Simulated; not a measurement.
# Ca2Si with phosphorus replacing Si: Gradients around a point defect

Defect: phosphorus replacing Si, cell charge +1, 24 atoms; a supercell of Ca2Si (space group Pnma) built from a Materials Project structure (computed, not necessarily an observed phase), with all atoms left at the host's positions.

```cif
data_structure
_symmetry_space_group_name_H-M 'P 1'
_symmetry_Int_Tables_number 1
_cell_length_a 10.2344
_cell_length_b 11.7999
_cell_length_c 9.0107
_cell_angle_alpha 57.042
_cell_angle_beta 75.333
_cell_angle_gamma 47.624
_cell_volume 663.12
loop_
_atom_site_label
_atom_site_type_symbol
_atom_site_fract_x
_atom_site_fract_y
_atom_site_fract_z
_atom_site_occupancy
Ca1 Ca 0.23970 0.83537 0.51030 1
Ca2 Ca 0.73970 0.33537 0.01030 1
Ca3 Ca 0.26030 0.66463 0.98970 1
Ca4 Ca 0.76030 0.16463 0.48970 1
Ca5 Ca 0.16463 0.26030 0.58537 1
Ca6 Ca 0.66463 0.76030 0.08537 1
Ca7 Ca 0.33537 0.23970 0.91463 1
Ca8 Ca 0.83537 0.73970 0.41463 1
Ca9 Ca 0.20475 0.97384 0.04525 1
Ca10 Ca 0.70475 0.47384 0.54525 1
Ca11 Ca 0.29525 0.52616 0.45475 1
Ca12 Ca 0.79525 0.02616 0.95475 1
Ca13 Ca 0.02616 0.29525 0.22384 1
Ca14 Ca 0.52616 0.79525 0.72384 1
Ca15 Ca 0.47384 0.20475 0.27616 1
Ca16 Ca 0.97384 0.70475 0.77616 1
P17 P 0.05048 0.55353 0.19952 1
Si18 Si 0.55048 0.05353 0.69952 1
Si19 Si 0.44952 0.94647 0.30048 1
Si20 Si 0.94952 0.44647 0.80048 1
Si21 Si 0.44647 0.44952 0.80353 1
Si22 Si 0.94647 0.94952 0.30353 1
Si23 Si 0.05353 0.05048 0.69647 1
Si24 Si 0.55353 0.55048 0.19647 1
```

Atoms are numbered from 1 in the order listed; like atoms form one site, named after its first atom.

The defect sits at fractional position (0.0505, 0.5535, 0.1995).

All values are calculated (DFT, PBE, plane waves and PAW, scalar-relativistic, 420 eV cutoff, Γ-centred 3×3×3 k-points, Fermi–Dirac smearing 0.01 eV, cell charge +1), not measured.

Conventions: |V_zz| ≥ |V_yy| ≥ |V_xx|, η = (V_xx − V_yy)/V_zz, C_Q = eQV_zz/h.

Moments used: Q(43Ca) = -40.80 mb. A dash for C_Q marks nuclei without such a moment.

The last gradient column comes from a run on the pure host: its own cell of 12 atoms at the same lattice, PBE, 4×6×3 k-points, atoms as given. Small differences can come from the two k-meshes.

Question: What gradients do the nuclei at and around the defect feel?

Answer: The run is not spin-polarised.

```
site  atoms alike  distance (Å)  V_zz (10²¹ V/m²)     η  C_Q (MHz)  V_zz (η) in the pure host
   P            1          0.00             -0.60  0.61          –             Si 0.48 (0.59)
 Ca5            2          2.99             -0.93  0.79      0.920                1.23 (0.03)
 Ca3            1          2.99              1.09  0.32      -1.08                1.23 (0.03)
 Ca8            1          3.06              2.08  0.03      -2.05                1.23 (0.03)
Ca13            1          3.11              1.52  0.12      -1.50                0.94 (0.51)
Ca15            2          3.25             -1.03  0.25       1.01                0.94 (0.51)
Ca11            2          3.56              1.34  0.66      -1.32                0.94 (0.51)
Ca10            1          4.34              1.52  0.24      -1.50                0.94 (0.51)
 Ca7            1          4.56              1.33  0.05      -1.31                1.23 (0.03)
Si21            1          4.63              0.66  0.35          –                0.48 (0.59)
Si22            1          4.63              0.49  0.98          –                0.48 (0.59)
Si18            1          4.83             -0.38  0.25          –                0.48 (0.59)
Si23            2          5.12              0.69  0.44          –                0.48 (0.59)
 Ca1            2          5.79              1.24  0.04      -1.22                1.23 (0.03)
```

The nearest sites are listed, then the nearest (where missing) and the farthest of each element: 14 of 18 sites, with |V_zz| up to 1.32 on the others.

Against the pure host, among the host's own atoms, the gradient tensor moves most on Ca11 at 3.56 Å, by 1.05 along its most changed direction (V_zz from 0.94 to 1.34); on Ca1, the farthest listed (5.79 Å), it moves by 0.05. On Ca5, Ca15 and Si18 the largest value lies along another axis than in the host, so the two V_zz can't be compared directly.

The impurity has 9 Ca at 2.99–3.56 Å.

The defect repeats with the cell of 24 atoms, so it feels its images. Si18, Si23 and Ca1 lie about as near to a second image as to the first, so V_zz and η there (zeros too) aren't those beside a lone defect. A uniform background compensates the cell's charge. With a gap of 0.3 eV on this mesh, small gradients can still move by 0.1 × 10²¹ V/m² or more as the k-mesh gets denser. The neighbours have not yet relaxed around the defect (largest force 0.28 eV/Å), so a real crystal will differ. Where η is near 1 the sign of V_zz means little.

The run took 1.7 min of wall time (1.7 min of CPU time) and 1.3 GiB at its peak, on 1 thread of Intel Xeon CPU @ 2.60GHz (Ice Lake) (x86_64; 8 cores open to the job, memory cap 3.0 GiB, no GPU), a shared host with a load of 0.1 a core.
